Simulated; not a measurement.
Runs of the program on ThAs. It takes space group Fm-3m (No. 225, cubic). The conventional cell has a = 5.972 Å, b = 5.972 Å, c = 5.972 Å, α = 90.00°, β = 90.00°, γ = 90.00°. Around Th (site symmetry m-3m) lie 6 As at 2.99 Å. Around As (site symmetry m-3m) lie 6 Th at 2.99 Å.

```csv
task,level,potentials or basis,spin,cell,k mesh,cutoff (eV),smearing,atoms under strain,other keys,mesh quality,gap on the mesh (eV),pressure (GPa)
density of states,BLYP,built-in PAW,off,as given,8 × 8 × 8,420,gaussian 0.025 eV,-,-,not flagged,none,7.1
elastic constants,revPBE+D3(BJ)-ATM,built-in PAW,off,as given,6 × 6 × 6,420,methfessel-paxton 0.01 eV,relaxed,scf.initial_density.chi_scale = 0; scf.n_extra_bands = 16,not flagged,none,-2.0
atomic charges,PBEsol0,built-in PAW earlier set,off,volume scaled by 1.04,4 × 4 × 4,580,fermi-dirac 0.01 eV,-,-,coarse,none,(a)
electron localisation function,PBE0,built-in PAW,"SOC, no magnetisation",as given,5 × 5 × 5,420,gaussian 0.1 eV,-,-,coarse,none,0.4
```

Problem. Estimate the missing entries.

Solution. (a) -5.7.

Caveats: some runs use coarse meshes; the PAW data sets come from PBE, with cores solved anew for the run's functional, which leaves a small shift of forces and pressure; spin-orbit coupling is left out, which moves the levels of the heavy elements (some runs); the magnetic or orbital state may not be the lowest (some runs); the thresholds are loose for stress (some runs); the elastic tensor has a negative eigenvalue, so either the cell is unstable as it stands or the mesh is too thin (some runs); pairwise dispersion overbinds metals, which lowers pressure and volume (some runs).

A k mesh can miss the band edges, and rows without SOC leave out spin-orbit coupling on As, Th.

A gap of «none» marks a metal or a gap under the smearing width.

Runs at the PBE level aren't shown here.

Run times: 4 timed runs behind this (inputs of 2 atoms) took 2.2 s to 4.5 min of wall time each, on 2 threads of Arm Neoverse V1. Launch command: `dft run input.yaml --threads 2 --pin off --max-ram 5120MiB --backend cpu --events-out ev --progress --plain --runs-dir out`. The hosts were shared, so the times are rough. The program was a development build.
